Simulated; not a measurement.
## Stationary points along a deformation path in Bi2Pd

These are results of an electronic-structure code, DFT PBE, scalar-relativistic, plane waves, PAW, not measurements. Cutoff 420 eV, Γ-centred 22×22×22 k-points, Gaussian smearing of 0.15 eV. Spin–orbit coupling is left out, which can shift energies with elements as heavy as these. No spin polarisation. Energies are free energies at this smearing, counted from the undisturbed cell; pressure is positive in compression.

Zero of the scan (relaxed at this level; it needn't be the usual structure):

```yaml
crystal:
  lattice:
    - [-1.70794, 1.70794, 6.55024]
    - [1.70794, -1.70794, 6.55024]
    - [1.70794, 1.70794, -6.55024]
  atoms:
    - { symbol: Bi, position: [0.36438, 0.36438, 0.00000] }
    - { symbol: Bi, position: [0.63562, 0.63562, 0.00000] }
    - { symbol: Pd, position: [0.00000, 0.00000, 0.00000] }
```

At fixed volume and fractional coordinates, lengths along (0.000, 0.000, 1.000) are scaled against those across it; ρ is that ratio over its starting value. V = 25.476 Å³/atom. Δσ is the stress along the axis less the mean stress across it (compression positive).

```
    ρ  ΔE (meV/atom)  Δσ (GPa) space group
0.800           97.1      8.13       I4/mmm
0.850           50.7      6.16       I4/mmm
0.920           12.6      2.97       I4/mmm
0.960            2.8      1.39       I4/mmm
1.000            0.0     -0.09       I4/mmm
1.050            4.8     -1.75       I4/mmm
1.100           17.0     -3.15       I4/mmm
1.200           56.8     -5.48       I4/mmm
```

Problem. How does the stress give the slope of the energy, and where is the energy stationary?

Solution. Along the path d ln(length) is 2/3 d ln ρ on the axis and −1/3 d ln ρ across it, so dE/d ln ρ = −(2/3) V Δσ: the energy falls with ρ where Δσ is positive. Δσ vanishes or changes sign between ρ = 0.960 and 1.000, a minimum (near 1.00 by linear interpolation). Pairs of stationary points between two samples would go unseen, and could change a minimum read from distant neighbours into a maximum.

Problem. Integrate that slope from ρ = 1 to 1.200 by the trapezoid rule.

Solution. With V/N in Å³ and 1 eV/Å³ = 160.2 GPa the slopes at ρ = 1.000, 1.050, 1.100, 1.200 are 10, 185, 334, 581 meV/atom per unit of ln ρ. The steps add 4.8 + 12.1 + 39.8 = 56.6 meV/atom, against 56.8 from the energies; the trapezoid rule misses the curvature of the slope within each step.

Forces appear on the atoms along this scan, and letting them relax would lower the energy and soften the response. In a metal these slopes depend on the k mesh and the smearing.

Cost: 8 runs of about 12 core-minutes in all, on Arm Neoverse V1 (shared hosts).